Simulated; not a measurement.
**Relativistic treatment of YbAs**

```yaml
crystal:
  lattice:
    - [0.00000, 2.98510, 2.98510]
    - [2.98510, 0.00000, 2.98510]
    - [2.98510, 2.98510, 0.00000]
  atoms:
    - { symbol: Yb, position: [0.50000, 0.50000, 0.50000] }
    - { symbol: As, position: [0.00000, 0.00000, 0.00000] }
```

Atom numbers follow the list: Yb1, As2.

The cell is the one relaxed in the Materials Project (mp-600), not relaxed further here; entries there can be hypothetical.

Where the f shell is localised, expect the real compound to differ from this run without U.

One fixed cell is solved with r²SCAN by all-electron LAPW under different relativistic treatments. Pressure is positive in compression.

Spin–orbit coupling is left out, though it moves levels of the heavy atoms by tenths of an eV or more.

Settings: a Γ-centred 11×11×11 k mesh, Fermi–Dirac smearing of 0.05 eV, basis error target 1 meV/atom, no spin polarisation.

```tsv
setting	P (GPa)
scalar-relativistic	-5.26
non-relativistic	?
scalar-relativistic, point nuclei	-5.26
```

(1) Give the missing entry: row "non-relativistic", column "P (GPa)".

Results:

(1) 2.77.

Run times: 3 timed runs behind this (inputs of 2 atoms) needed 37 to 41 s of wall time each, on one thread (processor not recorded). The program was a development build.
